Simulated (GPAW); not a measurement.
**GeS2 in GPAW: convergence with plane-wave cutoff (eV)**

Crystal: GeS2.

```xyz
6
Lattice="3.4873 0.0000 0.0000 0.0000 3.4873 0.0000 0.0000 0.0000 11.3804" Properties=species:S:1:pos:R:3 pbc="T T T"
Ge    1.7437    1.7437    0.0000
Ge    0.0000    0.0000    5.6902
S     1.7437    0.0000    1.4050
S     1.7437    0.0000    7.0952
S     0.0000    1.7437    4.2852
S     0.0000    1.7437    9.9754
```

Measurements of this composition are mostly on another form, of space group No. 14.

- Program: GPAW 26.7.0
- Task: convergence study
- Functional: PBE
- Potentials or basis: GPAW PAW data sets (gpaw-data 1.2.1)
- Cutoff: 200 eV
- Basis: pw
- k mesh: 5 × 5 × 2
- Occupations: fermi-dirac, width 0.05 eV
- Spin: no spin polarisation

These are the settings of the first run; the series varies plane-wave cutoff (eV), with any setting tied to it.

Hardware: 1 thread of Arm Neoverse V1, on a shared host.

```tsv
plane-wave cutoff (eV)	energy less the tightest run, at zero smearing (meV/atom)	pressure (GPa)	largest force (eV/Å)	gap on the mesh (eV)	SCF cycles	CPU time (s)	peak memory (GiB)
200	47.86	2.75	0.428	1.131	11	8.6	0.14
250	34.47	2.84	0.393	1.131	11	11	0.14
300	25.74	2.77	0.381	1.130	11	13	0.15
350	18.62	2.74	0.375	1.130	11	16	0.16
400	13.08	2.78	0.375	1.129	11	22	0.17
500	7.34	2.85	0.373	1.127	11	26	0.18
600	4.63	2.86	0.373	1.126	11	29	0.21
800	1.26	2.89	0.374	1.125	11	52	0.26
1000	0.00	2.92	0.373	1.125	11	70	0.32
```

Against the tightest run, the pressure stays within 0.1 GPa from 500 on; the largest force stays within 0.005 eV/Å from 350 on; the gap on the mesh stays within 0.01 eV from 200 on. Not settled before the last step: the energy (to 1 meV/atom). The tightest run that finished is the yardstick and may itself not be fully converged.

Caveat, for the tightest run too: the k mesh is coarse; an odd mesh through Γ misses points on the zone boundary, where band edges often lie; this functional lacks dispersion, which binds the layers, so the pressure and a relaxed spacing across them are unreliable.
